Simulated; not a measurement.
Crystal: NiO2.

```
Ni O
1.0
     1.40213    0.80952    6.97429
    -1.40213    0.80952    6.97429
     0.00000   -1.61904    6.97429
Ni O
1 2
Direct
  0.00000 0.00000 0.00000
  0.37879 0.37879 0.37879
  0.62121 0.62121 0.62121
```

The cell comes from a database or a generator and needn't be the stable form of this composition.

| Property | Result |
| --- | --- |
| Program | unnamed code |
| Task | relaxation of cell and atoms |
| Functional | revPBE |
| Dispersion | D4 |
| Potentials or basis | built-in PAW |
| Cutoff | 420 eV (not typed: the program's choice for these potentials) |
| k mesh | 11 × 11 × 11 |
| Occupations | fermi-dirac, width 0.05 eV |
| Spin | collinear spin, ferromagnetic start |
| Starting moments | [1.0, 0.0, 0.0] μB |

At the start: volume 15.83 Å³/atom.

Q: Where does the relaxation end?

A: It ends after 17 steps and the volume is 10.75 Å³/atom (-32.1 %); space group R-3m (No. 166, to 0.05 Å); moment 0.00 μB per cell.

The path:
```
step  energy change (eV)  largest force (eV/Å)  volume (Å³)
   1              0.0000                0.1048        47.50
   2             -0.0035                0.0718        47.22
   3             -0.0108                0.0169        46.09
   4             -0.0190                0.0078        44.52
   5             -0.0336                0.0602        42.11
   6             -0.0509                0.1736        39.72
   7             -0.0719                0.2789        37.31
   8             -0.1024                0.1408        34.91
   9             -0.1202                0.2682        32.74
  10             -0.1235                0.0188        32.86
  11             -0.1238                0.0014        32.80
  12             -0.1134                0.0016        32.80
  13             -0.1156                0.0027        32.51
  14             -0.1164                0.0017        32.37
  15             -0.1146                0.0016        32.37
  16             -0.1153                0.0007        32.25
  17             -0.1147                0.0007        32.25
```

Final structure:
```
Ni O
1.0
     1.40847    0.81318    4.69283
    -1.40847    0.81318    4.69283
     0.00000   -1.62636    4.69283
Ni O
1 2
Direct
  0.00000 0.00000 0.00000
  0.40063 0.40063 0.40063
  0.59937 0.59937 0.59937
```

Caveat: the volume moved by over 15 %; the plane-wave basis is chosen anew once the cell has moved, so the energies of steps on either side of that aren't comparable; the pressure holds a Pulay correction of +0.8 GPa for the finite cutoff; the PAW data sets come from PBE, with cores solved anew for the run's functional, which leaves a small shift of forces and pressure; the starting moments weren't kept.

Cost: the revPBE+D4 cell relaxation behind this (3 atoms in its input) took 3.2 min on 2 threads of Arm Neoverse V2, with a peak memory of 0.55 GiB. Launch command: `dft run input.yaml --threads 2 --pin off --max-ram 5632MiB --backend cpu --events-out ev --progress --plain --runs-dir out`. The host was shared with other jobs. The program was a development build.
